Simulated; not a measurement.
Na in Nb2CS2

The calculation used DFT PBE+D3(BJ), scalar-relativistic, plane waves, PAW.

Cutoff 420 eV; k points 12×12×4 on the computed 5-atom cell (Γ-centred); Gaussian smearing, width 0.10 eV; no spin polarisation for the host; each changed cell takes a mesh and smearing chosen by its own gap and starts from the host's moments or customary ones, or runs without spin. Cells and atoms are relaxed to the nearest stationary point that keeps the symmetry of their start (forces under 0.02 to 0.04 eV/Å, stress under 0.1 to 0.2 GPa); energies are at zero smearing, without zero-point or thermal terms.

Relaxed host (gap on the mesh 0 eV):

```
Nb C S
1.0
     3.24796    0.00000    0.00000
    -1.62398    2.81281    0.00000
     0.00000    0.00000    8.45432
Nb C S
2 1 2
Direct
  0.33333 0.66667 0.14087
  0.66667 0.33333 0.85913
  0.00000 0.00000 0.00000
  0.33333 0.66667 0.66569
  0.66667 0.33333 0.33431
```

Cases: (1) 1 Na in a 1×1×1 repeat of the cell, at (0.000 0.000 0.500) in fractions of that repeat, 2.34 Å from the nearest atom of the relaxed host; (2) 1 Na in a 2×1×1 repeat of the cell, at (0.000 0.000 0.500) in fractions of that repeat, 2.34 Å from the nearest atom of the relaxed host.

Question: Give the energy per Na taken from Na metal (negative: uptake is favourable), the mean voltage, the swelling and the final surroundings.

Answer:
```json
{"case": "1", "formula": "NaNb2CS2", "energy per Na (eV)": "-1.68", "mean voltage (V)": "1.68", "ΔV (%)": "+17.5", "principal strains (%)": "+11.1 +2.9 +2.9", "nearest host atoms of the first Na": "6 (S) from 2.73 Å", "gap (eV)": "0"}
{"case": "2", "formula": "NaNb4C2S4", "energy per Na (eV)": "-1.89", "mean voltage (V)": "1.89", "ΔV (%)": "+15.7", "principal strains (%)": "+12.9 +1.4 +1.1", "nearest host atoms of the first Na": "6 (S) from 2.74 Å", "gap (eV)": "0"}
```

Each ion keeps what symmetry its start has, so a lower place off a symmetric site can be missed, above all for H.

Voltages count 1 electron per Na and hold for the ions inside the host, not for its break-up into other phases.

Relaxed structure of case 2, the lowest per ion:

```yaml
crystal:
  lattice:
    - [6.57400, -0.00632, -0.02998]
    - [-1.64624, 2.85137, 0.00000]
    - [-0.04351, -0.02512, 9.54173]
  atoms:
    - { symbol: Nb, position: [0.17549, 0.67549, 0.12081] }
    - { symbol: Nb, position: [0.66180, 0.66180, 0.12253] }
    - { symbol: Nb, position: [0.33820, 0.33820, 0.87747] }
    - { symbol: Nb, position: [0.82451, 0.32451, 0.87919] }
    - { symbol: C, position: [0.50000, 0.00000, 0.00000] }
    - { symbol: C, position: [0.00000, 0.00000, 0.00000] }
    - { symbol: S, position: [0.16376, 0.66376, 0.70913] }
    - { symbol: S, position: [0.66009, 0.66009, 0.70490] }
    - { symbol: S, position: [0.33991, 0.33991, 0.29510] }
    - { symbol: S, position: [0.83624, 0.33624, 0.29087] }
    - { symbol: Na, position: [0.00000, 0.00000, 0.50000] }
```

Cost: 3 runs of about 10 core-minutes in all, on Arm Neoverse V1 (shared hosts).